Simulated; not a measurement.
# ZnSnSb2: convergence with k mesh

Input of the first run (k mesh 2 × 2 × 2); the others differ in this setting and in those tied to it:

input.yaml

```yaml
crystal:
  lattice:
    - [4.48564403, 0.0, 0.0]
    - [0.0, 4.48564403, 0.0]
    - [0.0, 0.0, 6.27554225]
  atoms:
    - { symbol: Sb, position: [0.489995, 0.000276, 0.775627] }
    - { symbol: Sb, position: [-0.001302, 0.499806, 0.222443] }
    - { symbol: Sn, position: [0.506343, 0.498685, 0.49774] }
    - { symbol: Zn, position: [0.003293, -0.003453, -0.00624] }
hamiltonian:
  xc: pbesol
  pseudopotentials: { kind: paw }
kpoints:
  mp_grid: { grid: [2, 2, 2] }
scf:
  occupations: { method: fermi_dirac, width: 0.1 }
output:
  forces: true
  stress: true
  eigenvalues: true
```

Potentials or basis: built-in PAW.

Command:

```sh
$ dft run input.yaml --threads 2 --pin off --max-ram 5632MiB --backend cpu --events-out ev --progress --plain --runs-dir out
```

The cell isn't the ideal one: atoms moved at random, drawn with an rms of 0.05 Å.

The cell comes from a database or a generator and needn't be the stable form of this composition.

Hardware: 2 threads of Arm Neoverse V1, with other jobs on the host.

```tsv
k mesh	energy less the tightest run, at zero smearing (meV/atom)	pressure (GPa)	largest force (eV/Å)	SCF cycles	CPU time (s)	peak memory (GiB)
2 × 2 × 2	352.03	2.52	0.383	8	3	0.35
3 × 3 × 2	64.82	0.02	0.415	9	5.7	0.32
4 × 4 × 3	23.95	-0.52	0.428	9	13	0.35
5 × 5 × 3	10.06	-0.60	0.429	9	20	0.38
6 × 6 × 4	1.62	-0.67	0.432	9	37	0.47
7 × 7 × 5	1.52	-0.68	0.432	9	62	0.59
8 × 8 × 6	0.42	-0.71	0.434	9	96	0.77
10 × 10 × 7	0.00	-0.71	0.433	9	170	1.2
```

Against the tightest run, the energy stays within 1 meV/atom from 8 × 8 × 6 on; the pressure stays within 0.1 GPa from 6 × 6 × 4 on; the largest force stays within 0.005 eV/Å from 4 × 4 × 3 on. Meshes of other sizes hit other points, so gaps and Fermi surfaces needn't settle smoothly. The tightest run that finished is the yardstick and may itself not be fully converged.

Caveat, for the tightest run too: the PAW data sets come from PBE, with cores solved anew for the run's functional, which leaves a small shift of forces and pressure. The run has no spin-orbit coupling, so splittings on Sb are missing.
